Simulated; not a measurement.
# Structures of GaAs: which is lowest?

Plane-wave DFT with scalar-relativistic PAW potentials, cutoff 500 eV, Γ-centred meshes chosen by cell and gap, Gaussian smearing with energies taken to zero width. Every cell was relaxed (cell and atoms) in a run of its own, within the symmetry of its start. Functional: r2SCAN.

Relaxed structures (starts from databases or built by putting these elements on another compound's sites):
A. P6_3mc, 4 atoms in the computed cell, a = 3.993 Å, c = 6.588 Å; sites (symmetry × multiplicity) Ga 3m. × 2, As 3m. × 2; start: database
B. F-43m, 2 atoms in the computed cell, a = 5.666 Å; sites (symmetry × multiplicity) Ga -43m × 4, As -43m × 4; start: database
C. I-4m2, 2 atoms in the computed cell, a = 5.084 Å, c = 2.891 Å; sites (symmetry × multiplicity) Ga -4m2 × 2, As -4m2 × 2; start: database

Problem. Rank them by energy. Could pressure change the order?

Solution.
```tsv
structure	group	E − E(lowest) (meV/atom)	V (Å³/atom)	gap on mesh (eV)
B	F-43m	0.0	22.74	0.96
A	P6_3mc	10.0	22.75	0.96
C	I-4m2	482	18.68	0.00
```

B is lowest, 10 meV/atom under A. C is denser by 4.06 Å³/atom, so pressure favours it: ΔE/ΔV, with ΔE in eV and 1 eV/Å³ = 160.2 GPa, gives about 19 GPa for equal enthalpy if both cells were rigid; at such pressures compression changes ΔV much, so this is a scale only. Other structures may lie lower than all of these, and vibrations aren't counted.

Timing: 3 timed runs behind this (r2SCAN cell relaxation; inputs of 2 to 4 atoms) took 3.3 s to 4 min of wall time each, on 1 to 8 threads of various AMD EPYC and Intel Xeon processors. Launch command of the longest: `dft run input.yaml --threads 1 --pin off --max-ram 2560MiB --backend cpu --events-out ev --progress --plain --runs-dir out`. The hosts were shared, so the times are rough. The program was a development build.
